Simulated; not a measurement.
TiAu: one input, then a changed one

The cell is COD entry 1510312, as deposited and not checked against the literature; nothing was relaxed. The listed cell was then made from it by scaling, straining or moving an atom.

First run: DFT, PBE, PAW with the program's default frozen-core files, scalar-relativistic.

Command: `dft run input.yaml --threads 1 --pin off --max-ram 2048MiB --backend cpu --events-out ev --progress --plain --runs-dir out` The run took 5 s on 1 thread of AMD EPYC 7R13 Processor (Zen 3) (shared host), peak memory 0.46 GiB.

```yaml
crystal:
  lattice:
    - [3.3178201242, 0.0, 0.0]
    - [0.0, 3.3178201242, 0.0]
    - [0.0, 0.0, 3.3178201242]
  atoms:
    - { symbol: Ti, position: [0.5, 0.5, 0.5] }
    - { symbol: Au, position: [0.0, 0.0, 0.0] }
kpoints:
  mp_grid: { grid: [10, 10, 10] }
scf:
  occupations: { method: fermi_dirac, width: 0.08 }
hamiltonian:
  xc: pbe
  pseudopotentials: { kind: paw }
output:
  forces: true
  stress: true
  eigenvalues: true
  efg: { contact_densities: true }
  write_density: true
  write_potential: true
  elf: true
  volumetric_format: npy
```

Result: converged; pressure -6.04 GPa; 6 SCF iterations.

Spin polarisation is left out, and whether a magnetic state lies lower isn't shown here.

Spin–orbit coupling is left out, though it moves levels of the heavy atoms by tenths of an eV or more.

The input is then changed:

```diff
@@ -8,9 +8,9 @@
     - { symbol: Au, position: [0.0, 0.0, 0.0] }
 kpoints:
-  mp_grid: { grid: [10, 10, 10] }
+  mp_grid: { grid: [10, 10, 10], shift: [0.5, 0.5, 0.5] }
 scf:
   occupations: { method: fermi_dirac, width: 0.08 }
 hamiltonian:
-  xc: pbe
+  xc: revpbe
   pseudopotentials: { kind: paw }
 output:
```

Question: Predict the outcome of the changed run.

Answer: It converged; pressure -3.77 GPa; 6 SCF iterations.
